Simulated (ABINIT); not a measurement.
Crystal: B2W.

```xyz
3
Lattice="3.0200 0.0000 0.0000 -1.5100 2.6154 0.0000 0.0000 0.0000 3.0500" Properties=species:S:1:pos:R:3 pbc="T T T"
W     0.0000    0.0000    0.0000
B     1.5100    0.8718    1.5250
B     0.0000    1.7436    1.5250
```

Base run:

- Program: ABINIT 10.8.3 (patched build)
- Functional: LDA
- Potentials or basis: PseudoDojo NC SR LDA v0.4.1 standard
- Cutoff: 1034 eV
- k mesh: 8 × 8 × 7
- Occupations: fermi-dirac, width 0.05 eV
- Spin: no spin polarisation

Its results: band gap on the k mesh none (metal or under the smearing width); pressure 21.8 GPa.

**Question.** After a change of settings the same cell gave: band gap on the k mesh none (metal or under the smearing width); pressure 20.9 GPa. Which change was it?
A. functional from LDA to PBEsol; potentials or basis from PseudoDojo NC SR LDA v0.4.1 standard to PseudoDojo NC SR PBEsol v0.4.1 standard
B. cutoff from 1034 eV to 816 eV
C. functional from LDA to PBEsol; potentials or basis from PseudoDojo NC SR LDA v0.4.1 standard to PseudoDojo NC SR PBEsol v0.4.1 standard; cutoff from 1034 eV to 925 eV

**Answer.** B.

Caveats: so large a pressure means that the cell lies far from this level's equilibrium, or that cutoff or potentials fall short.

Not every run made on this cell is shown here.

Wall time of the runs with 3 atoms in the input: LDA single point (2 runs), 19 to 30 s each; PBEsol single point (2 runs), 26 to 32 s each. They ran on one thread of Arm Neoverse V1 or Intel Xeon Platinum 8488C (Sapphire Rapids). Launch command: `abinit run.abi > log 2>&1`. The times give a sense of scale, and aren't a controlled comparison. The hosts were shared with other jobs.
